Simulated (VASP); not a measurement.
# Ti2O3 (R-3c) in VASP: notebook

Runs on Ti2O3. Level: PBE. Tasks: single point.

Program: VASP 6.6.1. These are calculated values, not measurements. Logs are shortened: lines on timing, memory, paths and dates and some standing lists are left out, and cuts for length are marked.

**The experiment to reproduce.**

“The c-axis dimer and its electronic break-up: the insulator-to-metal transition in Ti2O3”, 2017, arxiv:1710.08771 quotes, for a bulk crystal of Ti2O3: band gap 0.2 eV (optical).

The runs below are set against these values where they give the same quantity.

**1. Starting point**

It takes space group R-3c (No. 167, trigonal). The conventional cell has a = 5.100 Å, b = 5.100 Å, c = 14.007 Å, α = 90.00°, β = 90.00°, γ = 120.00°. Ti (site symmetry 3) has 6 O at 2.02 to 2.08 Å as nearest neighbours. O (site symmetry 2) has 4 Ti at 2.02 to 2.08 Å as nearest neighbours.

**2. Single point, PBE**

The input, INCAR:

```
SYSTEM = Ti2O3
PREC     = Accurate       ! precision mode
ENCUT    = 520            ! plane-wave cutoff, eV
EDIFF    = 1E-7           ! SCF threshold, eV
ISMEAR   = 0              ! smearing method
SIGMA    = 0.1            ! smearing width, eV
LREAL    = .False.        ! projectors in reciprocal space
LASPH    = .True.         ! aspherical terms in the spheres
NELM     = 100            ! most SCF steps
ALGO     = Fast           ! electronic algorithm
ISIF     = 2              ! what is computed and relaxed
LWAVE    = .False.        ! write WAVECAR
LCHARG   = .True.         ! write CHGCAR
GGA      = PE             ! functional
LELF     = .True.         ! ELF
LVHAR    = .True.       
NBANDS   = 53             ! bands
```

The input, KPOINTS:

```
Automatic mesh
0
Gamma
  9 9 9
  0 0 0
```

The input, POSCAR:

```
Ti2O3
1.0
    2.5502271433      1.4723743277      4.6690897379
   -2.5502271433      1.4723743277      4.6690897379
    0.0000000000     -2.9447486554      4.6690897378
Ti O
4 6
Direct
    0.3452519664      0.3452519664      0.3452519664
    0.1547480336      0.1547480336      0.1547480336
    0.6547480336      0.6547480336      0.6547480336
    0.8452519664      0.8452519664      0.8452519664
    0.5622428050      0.9377571950      0.2500000000
    0.2500000000      0.5622428050      0.9377571950
    0.9377571950      0.2500000000      0.5622428050
    0.4377571950      0.0622428050      0.7500000000
    0.7500000000      0.4377571950      0.0622428050
    0.0622428050      0.7500000000      0.4377571950
```

Potentials or basis: VASP PAW PBE potentials, release 64 (Ti_sv, O).

Launch:

```sh
$ cat potpaw_PBE.64/Ti_sv/POTCAR potpaw_PBE.64/O/POTCAR > POTCAR
$ mpirun -np 1 vasp_std > vasp.out
```

OUTCAR:

```text
SYSTEM = Ti2O3
   PREC = Accurate
   ENCUT = 520
   EDIFF = 1E-7
   ISMEAR = 0
   LREAL = .False.
   LASPH = .True.
   NELM = 100
   ISIF = 2
   GGA = PE

 ion  position               nearest neighbor table
   1  0.345  0.345  0.345-   8 2.02  10 2.02   9 2.02   6 2.08   5 2.08   7 2.08   2 2.67
   2  0.155  0.155  0.155-   8 2.02   9 2.02  10 2.02   7 2.08   5 2.08   6 2.08   1 2.67
   3  0.655  0.655  0.655-   5 2.02   7 2.02   6 2.02   9 2.08   8 2.08  10 2.08   4 2.67
   4  0.845  0.845  0.845-   5 2.02   6 2.02   7 2.02  10 2.08   8 2.08   9 2.08   3 2.67
   5  0.562  0.938  0.250-   3 2.02   4 2.02   1 2.08   2 2.08
   6  0.250  0.562  0.938-   4 2.02   3 2.02   1 2.08   2 2.08
   7  0.938  0.250  0.562-   3 2.02   4 2.02   2 2.08   1 2.08
   8  0.438  0.062  0.750-   1 2.02   2 2.02   3 2.08   4 2.08
   9  0.750  0.438  0.062-   2 2.02   1 2.02   3 2.08   4 2.08
  10  0.062  0.750  0.438-   1 2.02   2 2.02   4 2.08   3 2.08

  LATTYP: Found a trigonal (rhomboedric) cell.
 ALAT       =     5.5201398192
 COS(alpha) =     0.5731379289

  Lattice vectors:

 A1 = (   2.5502271433,   1.4723743277,   4.6690897379)
 A2 = (  -2.5502271433,   1.4723743277,   4.6690897379)
 A3 = (   0.0000000000,  -2.9447486554,   4.6690897378)

Analysis of symmetry for initial positions (statically):
=====================================================================
 Subroutine PRICEL returns:
 Original cell was already a primitive cell.

 Routine SETGRP: Setting up the symmetry group for a
 trigonal (rhombohedral) supercell.

 Subroutine GETGRP returns: Found 12 space group operations
 (whereof  6 operations were pure point group operations)
 out of a pool of 12 trial point group operations.

The static configuration has the point symmetry S_6 .
 The point group associated with its full space group is D_3d.

Analysis of symmetry for dynamics (positions and initial velocities):
=====================================================================
 Subroutine PRICEL returns:
 Original cell was already a primitive cell.

 Routine SETGRP: Setting up the symmetry group for a
 trigonal (rhombohedral) supercell.

 Subroutine GETGRP returns: Found 12 space group operations
 (whereof  6 operations were pure point group operations)
 out of a pool of 12 trial point group operations.

The dynamic configuration has the point symmetry S_6 .
 The point group associated with its full space group is D_3d.

[... 124 lines left out ...]
   PSTRESS=    0.0 pullay stress
   NELECT =      84.0000    total number of electrons
   NUPDOWN=      -1.0000    fix difference up-down
   EMIN   =  10.00;   EMAX   =-10.00  energy-range for DOS
   EFERMI =   0.00;   METHOD = LEGACY
   ISMEAR =     0;   SIGMA  =   0.10  broadening in eV -4-tet -1-fermi 0-gaus
   EFERMI_NEDOS =   21; number of points for ismear=-14 and -15
   IALGO  =     68    algorithm
   IMIX   =      4    mixing-type and parameters
     AMIX     =   0.40;   BMIX     =  1.00
     AMIX_MAG =   1.60;   BMIX_MAG =  1.00
  volume/ion in A,a.u.               =      10.52        70.99
  Fermi-wavevector in a.u.,A,eV,Ry     =   1.518825  2.870163 31.386319  2.306829
  Thomas-Fermi vector in A             =   2.627894
   LORBIT       =      0    0 simple, 1 ext, 2 COOP (PROOUT), +10 PAW based schemes
   GGA     = PE    functional components
   LHFCALC =     F    Hartree Fock is set to
   AEXX    =    0.0000 exact exchange contribution
   IVDW    =     0    specifies the selected vdW correction
   LEPSILON=     F    determine dielectric tensor
   LRPA    =     F    only Hartree local field effects (RPA)
 non-spin polarized calculation
 RMM-DIIS sequential band-by-band and
 Gauss-broadening in eV      SIGMA  =   0.10
  energy-cutoff  :      520.00
  volume of cell :      105.19
 maximum number of plane-waves:      2861
 NGX is ok and might be reduce to    42
   NGX = 21   NGY = 21   NGZ = 21

 number of electron      83.9999995 magnetization

 Free energy of the ion-electron system (eV)
  ---------------------------------------------------
  ext. energy  EPLUGINS =         0.00000000
  ---------------------------------------------------
  free energy    TOTEN  =       -90.11549390 eV

  energy without entropy =      -90.09414939  energy(sigma->0) =      -90.10482165

 E-fermi :   8.6778     XC(G=0): -11.6894

 val. band max:        8.6743124852   @ k =   0.4444   0.3333   0.3333
 cond. band min:       8.7005318704   @ k =  -0.3333  -0.3333   0.2222
 fundamental gap:      0.0262193852
 Fermi energy:         8.6778491071

 k-point     1 :       0.0000    0.0000    0.0000
  band No.  band energies     occupation
      1     -49.7568      2.00000
      2     -49.6934      2.00000
      3     -49.6860      2.00000
      4     -49.6366      2.00000
      5     -26.2612      2.00000
      6     -26.2612      2.00000
[... 1333 lines left out ...]
     52      10.5261      0.00000
     53      11.3837      0.00000

 [... further k-points ...]

------------------------ aborting loop because EDIFF is reached ----------------------------------------

  FORCE on cell =-STRESS in cart. coord.  units (eV):
  Direction    XX          YY          ZZ          XY          YZ          ZX
  --------------------------------------------------------------------------------------
  -------------------------------------------------------------------------------------
  Total        0.3998418      0.3998418      0.4630808     -0.0000000      0.0000000     -0.0000000
  in kB        6.0900132      6.0900132      7.0532099     -0.0000000      0.0000000     -0.0000000
  external PRESSURE =       6.4110788 kB  Pullay stress =       0.0000000 kB

 VOLUME and BASIS-vectors are now :
 -----------------------------------------------------------------------------
  energy-cutoff  :      520.00
  volume of cell :      105.19
      direct lattice vectors                 reciprocal lattice vectors
     2.550227143  1.472374328  4.669089738     0.196060967  0.113195852  0.071391503
    -2.550227143  1.472374328  4.669089738    -0.196060967  0.113195852  0.071391503
     0.000000000 -2.944748655  4.669089738     0.000000000 -0.226391704  0.071391503

 POSITION                                       TOTAL-FORCE (eV/Angst)
 -----------------------------------------------------------------------------------
      0.00000      0.00000      4.83604        -0.000000      0.000000      0.030893
      0.00000      0.00000      2.16760        -0.000000      0.000000     -0.030893
      0.00000      0.00000      9.17123        -0.000000      0.000000     -0.030893
      0.00000      0.00000     11.83967        -0.000000      0.000000      0.030893
     -0.95765      1.47237      8.17091         0.010164      0.000000     -0.000000
     -0.79629     -1.56553      8.17091        -0.005082      0.008802      0.000000
      1.75394      0.09316      8.17091        -0.005082     -0.008802     -0.000000
      0.95765     -1.47237      5.83636        -0.010164      0.000000     -0.000000
      0.79629      1.56553      5.83636         0.005082     -0.008802     -0.000000
     -1.75394     -0.09316      5.83636         0.005082      0.008802      0.000000
 -----------------------------------------------------------------------------------
    total drift:                               -0.000000      0.000000     -0.000000

  FREE ENERGIE OF THE ION-ELECTRON SYSTEM (eV)
  ---------------------------------------------------
  free  energy   TOTEN  =       -90.1154939041 eV

  energy  without entropy=      -90.0941493915  energy(sigma->0) =      -90.10482165
```

Run time: 23 min. Hardware: 1 thread of Intel Xeon 6975P-C (Granite Rapids), shared host; peak memory 0.49 GiB.

What came out:

```yaml
Free_energy: -90.1155 eV
Pressure: 0.6 GPa
Largest_force: 0.031 eV/Å
Band_gap_on_the_k_mesh: none (metal or under the smearing width)
```

Forces in eV/Å, atoms in the order of the input:
```
Ti   0.000  0.000  0.031
Ti   0.000  0.000 -0.031
Ti   0.000  0.000 -0.031
Ti   0.000  0.000  0.031
O    0.010  0.000  0.000
O   -0.005  0.009  0.000
O   -0.005 -0.009  0.000
O   -0.010  0.000  0.000
O    0.005 -0.009  0.000
O    0.005  0.009  0.000
```

Caveat: semilocal functionals often make such compounds metallic where correlation or magnetic order opens a gap, which also shifts bond lengths.

**3. Single point, PBE**

The input, INCAR:

```
ALGO = Fast
EDIFF = 1E-7
ENCUT = 520
GGA = PE
ISIF = 2
ISMEAR = 0
LASPH = T
LCHARG = F
LREAL = F
LWAVE = F
NBANDS = 53
NELM = 100
PREC = Accurate
SIGMA = 0.1
```

The input, KPOINTS:

```
k-points
0
Gamma
  6 6 6
```

The input, POSCAR:

```
Ti2O3
1.0
    2.5630000000      1.4797487399      4.6260000000
   -2.5630000000      1.4797487399      4.6260000000
    0.0000000000     -2.9594974799      4.6260000000
Ti O
4 6
Direct
    0.3467200000      0.3467200000      0.3467200000
    0.1532800000      0.1532800000      0.1532800000
    0.6532800000      0.6532800000      0.6532800000
    0.8467200000      0.8467200000      0.8467200000
    0.5607000000      0.9393000000      0.2500000000
    0.2500000000      0.5607000000      0.9393000000
    0.9393000000      0.2500000000      0.5607000000
    0.4393000000      0.0607000000      0.7500000000
    0.7500000000      0.4393000000      0.0607000000
    0.0607000000      0.7500000000      0.4393000000
```

Potentials or basis: VASP PAW PBE potentials, release 64 (Ti_sv, O).

Launch:

```sh
$ cat potpaw_PBE.64/Ti_sv/POTCAR potpaw_PBE.64/O/POTCAR > POTCAR
$ mpirun -np 1 vasp_std > vasp.out
```

OUTCAR:

```text
EDIFF = 1E-7
   ENCUT = 520
   GGA = PE
   ISIF = 2
   ISMEAR = 0
   LASPH = T
   LREAL = F
   NELM = 100
   PREC = Accurate

 ion  position               nearest neighbor table
   1  0.347  0.347  0.347-   9 2.02  10 2.02   8 2.02   7 2.08   5 2.08   6 2.08   2 2.68
   2  0.153  0.153  0.153-  10 2.02   9 2.02   8 2.02   6 2.08   5 2.08   7 2.08   1 2.68
   3  0.653  0.653  0.653-   6 2.02   7 2.02   5 2.02  10 2.08   8 2.08   9 2.08   4 2.68
   4  0.847  0.847  0.847-   7 2.02   6 2.02   5 2.02   9 2.08   8 2.08  10 2.08   3 2.68
   5  0.561  0.939  0.250-   3 2.02   4 2.02   1 2.08   2 2.08
   6  0.250  0.561  0.939-   3 2.02   4 2.02   2 2.08   1 2.08
[... 1571 lines left out ...]
  external PRESSURE =       3.5470231 kB  Pullay stress =       0.0000000 kB

 VOLUME and BASIS-vectors are now :
 -----------------------------------------------------------------------------
  energy-cutoff  :      520.00
  volume of cell :      105.27
      direct lattice vectors                 reciprocal lattice vectors
     2.563000000  1.479748740  4.626000000     0.195083886  0.112631734  0.072056492
    -2.563000000  1.479748740  4.626000000    -0.195083886  0.112631734  0.072056492
     0.000000000 -2.959497480  4.626000000     0.000000000 -0.225263468  0.072056492

 POSITION                                       TOTAL-FORCE (eV/Angst)
 -----------------------------------------------------------------------------------
      0.00000     -0.00000      4.81178        -0.000000      0.000000     -0.106195
      0.00000     -0.00000      2.12722        -0.000000     -0.000000      0.106195
      0.00000     -0.00000      9.06622        -0.000000     -0.000000      0.106195
      0.00000     -0.00000     11.75078        -0.000000      0.000000     -0.106195
     -0.97035      1.47975      8.09550         0.043210     -0.000000      0.000000
     -0.79632     -1.58022      8.09550        -0.021605      0.037421     -0.000000
      1.76668      0.10047      8.09550        -0.021605     -0.037421     -0.000000
      0.97035     -1.47975      5.78250        -0.043210     -0.000000      0.000000
      0.79632      1.58022      5.78250         0.021605     -0.037421     -0.000000
     -1.76668     -0.10047      5.78250         0.021605      0.037421     -0.000000
 -----------------------------------------------------------------------------------
    total drift:                                0.000000     -0.000000     -0.000000

  FREE ENERGIE OF THE ION-ELECTRON SYSTEM (eV)
  ---------------------------------------------------
  free  energy   TOTEN  =       -90.1044970940 eV

  energy  without entropy=      -90.0827241768  energy(sigma->0) =      -90.09361064
```

stdout:

```text
POSCAR found type information on POSCAR TiO
 POSCAR found :  2 types and      10 ions
[... 27 lines left out ...]
 num prob  num prob  num prob  num prob  num prob  num prob  num prob  num prob  num prob  num prob  num prob  num prob  num prob  num prob  num prob  num prob  num prob  num prob  num prob  num prob  num prob  num prob  num prob  num prob  num prob  num prob  num prob  num prob  num prob  num prob  num prob  num prob  num prob  num prob  num prob  num prob WARNING in EDDRMM: call to ZHEGV failed, returncode =   8  4     34
 num prob  num prob  num prob  num prob  num prob  num prob  num prob  num prob  num prob  num prob  num prob  num prob  num prob  num prob  num prob  num prob  num prob  num prob  num prob  num prob  num prob  num prob  num prob  num prob  num prob  num prob  num prob  num prob  num prob  num prob  num prob
```

It took 27 min on 1 thread of AMD EPYC 7R13 (Zen 3), shared host; peak memory 0.3 GiB.

What came out:

| Property | Result |
| --- | --- |
| Free energy | -90.1045 eV |
| Pressure | 0.4 GPa |
| Largest force | 0.106 eV/Å |
| Band gap on the k mesh | none (metal or under the smearing width) |

Forces on the atoms (eV/Å):
```
Ti   0.000  0.000 -0.106
Ti   0.000  0.000  0.106
Ti   0.000  0.000  0.106
Ti   0.000  0.000 -0.106
O    0.043  0.000  0.000
O   -0.022  0.037  0.000
O   -0.022 -0.037  0.000
O   -0.043  0.000  0.000
O    0.022 -0.037  0.000
O    0.022  0.037  0.000
```

Caveat: semilocal functionals often make such compounds metallic where correlation or magnetic order opens a gap, which also shifts bond lengths.

**4. Against experiment**

Step 2. The gap isn't set beside the deposited one, since this odd mesh misses points on the zone boundary.

Step 3. A measured gap of Ti2O3 is 0.2 eV (optical; quoted in “The c-axis dimer and its electronic break-up: the insulator-to-metal transition in Ti2O3”, 2017, arxiv:1710.08771); the calculated 0.00 eV misses it by -0.20 eV. The value is that of PBE on a finite k mesh, which can miss the band edges, without temperature or zero-point motion. Semilocal functionals fall short of measured gaps as a rule.
